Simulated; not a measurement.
An elastic constant from a strain scan in ScC

These are results of an electronic-structure code, DFT PBE, scalar-relativistic, plane waves, PAW, not measurements. Settings: plane waves to 420 eV, k-mesh 18×18×18 (Γ-centred), Gaussian smearing 0.15 eV. No spin polarisation. Energies are free energies at this smearing, counted from the undisturbed cell; pressure is positive in compression.

The starting cell (as given, not relaxed at this level; it stands at -0.5 GPa, and it needn't be the usual structure):

```yaml
crystal:
  lattice:
    - [0.00000, 2.34287, 2.34287]
    - [2.34287, 0.00000, 2.34287]
    - [2.34287, 2.34287, 0.00000]
  atoms:
    - { symbol: Sc, position: [0.00000, 0.00000, 0.00000] }
    - { symbol: C, position: [0.50000, 0.50000, 0.50000] }
```

The cell is strained by ε times the Voigt pattern (0, 0, 0, 0, 0, 1) (xx, yy, zz, yz, xz, xy; engineering shear) with fractional coordinates fixed. The cell holds 2 atoms in V0 = 25.72 Å³. The stress column is τ = (1/V0) dE/dε, got from the stress tensor σ (compression positive) at each point as −det(1 + εP) σ : P(1 + εP)⁻¹, with P the pattern as a tensor.

| ε | ΔE (meV/atom) | τ (GPa) |
| --- | --- | --- |
| -0.0200 | ? | ? |
| -0.0100 | 0.240 | -0.576 |
| 0.0000 | 0.000 | 0.000 |
| 0.0050 | 0.063 | 0.289 |
| 0.0150 | 0.527 | 0.862 |

Question: Which combination of elastic constants does this scan measure, and how large is it?

Answer: For small ε, τ = τ0 + Kε with K = pᵀCp, which for this pattern is C44 in the cubic axes. The parabola through τ at ε = -0.0100, 0 and 0.0050 has slope K = 58 GPa at zero. The energies per cell, E = NΔE, of the same two points give K = 2[E(ε₊)/ε₊ − E(ε₋)/ε₋]/[(ε₊ − ε₋)V0] = 61 GPa, in agreement.

Question: Predict the withheld row at ε = -0.0200 from the harmonic law, and compare.

Answer: ΔE = V0(τ0 ε + Kε²/2)/N = 0.926 meV/atom and τ = -1.15 GPa. The calculation gives 0.929 meV/atom and -1.15 GPa, a miss of 0.01 meV/atom at most, so the harmonic law still holds here.

In a metal these slopes depend on the k mesh and the smearing.

Cost: 5 of the runs behind this (PBE single point; inputs of 2 atoms) took 2.3 to 9.4 s of wall time each (median 9.4 s), on one thread (processor not recorded). The program was a development build.
